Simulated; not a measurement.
**TiH₂: course of a relaxation**

Theory: DFT PBEsol, scalar-relativistic, plane waves, PAW. Run with 420 eV cutoff, 12×12×8 k-mesh, Gaussian smearing of 0.10 eV, no spin polarisation.

What was changed: uniaxial strain along a, with b, c and atoms relaxed: +2.0 %.

Input:

```yaml
crystal:
  lattice:
    - [2.2317548158, 2.2317548158, 0.0]
    - [-2.1770549428, 2.1770549428, 0.0]
    - [0.0, 0.0, 4.3541098857]
  atoms:
    - { symbol: Ti, position: [0.0, 0.0, 0.0] }
    - { symbol: Ti, position: [0.5, 0.5, 0.5] }
    - { symbol: H, position: [0.0, 0.5, 0.7436967563] }
    - { symbol: H, position: [0.5, 0.0, 0.7563032437] }
    - { symbol: H, position: [0.5, 0.0, 0.2436967563] }
    - { symbol: H, position: [0.0, 0.5, 0.2563032437] }
basis:
  ecutwfc: 420
kpoints:
  mp_grid: { grid: [12, 12, 8] }
hamiltonian:
  xc: pbesol
scf:
  occupations: { method: gaussian, width: 0.1 }
output:
  forces: true
  stress: true
  eigenvalues: true
relax:
  adjacent_minimum: "off"
  f_tol: 0.008
  max_steps: 40
  cell: { stress_tol: 0.05, fix: [a, angles] }
```

F is the free energy. Steps run on the plane waves of an earlier cell, but the last one, and at times one on the way, on a freshly chosen basis, so a repeated geometry can differ a little in energy. The held parts of the cell keep their stress, so P needn't end at zero.

Steps:

```tsv
step	F − F(1) (eV)	largest force component (eV/Å)	V (Å³/atom)	P (GPa)
1	0.0000	0.076	7.052	-1.52
2	-0.0044	0.007	6.969	0.28
3	-0.0044	0.000	6.982	-0.01
4	-0.0045	0.006	6.986	-0.10
5	-0.0049	0.008	6.990	-0.18
6	-0.0065	0.001	6.993	-0.28
7	0.0010	0.001	6.977	-0.09
8	-0.0068	0.000	6.984	-0.10
9	-0.0065	0.000	6.984	-0.10
```

Relaxed structure:

```
CELL_PARAMETERS angstrom
2.23175 2.23175 0.00000
-2.12090 2.12090 0.00000
0.00000 0.00000 4.42629
ATOMIC_POSITIONS crystal
Ti 0.00000 0.00000 0.00000
Ti 0.50000 0.50000 0.50000
H 0.00000 0.50000 0.74235
H 0.50000 0.00000 0.75765
H 0.50000 0.00000 0.24235
H 0.00000 0.50000 0.25765
```

It takes space group Immm (No. 71, orthorhombic). Conventional cell: a = 2.999 Å, b = 3.156 Å, c = 4.426 Å, α = 90.00°, β = 90.00°, γ = 90.00°. Ti (site symmetry mmm) is surrounded by 8 H at 1.88 to 1.91 Å. Around H (site symmetry mm2) lie 4 Ti at 1.88 to 1.91 Å and 5 H at 2.15 to 2.18 Å.

The run converged. The run took roughly 80 core-seconds.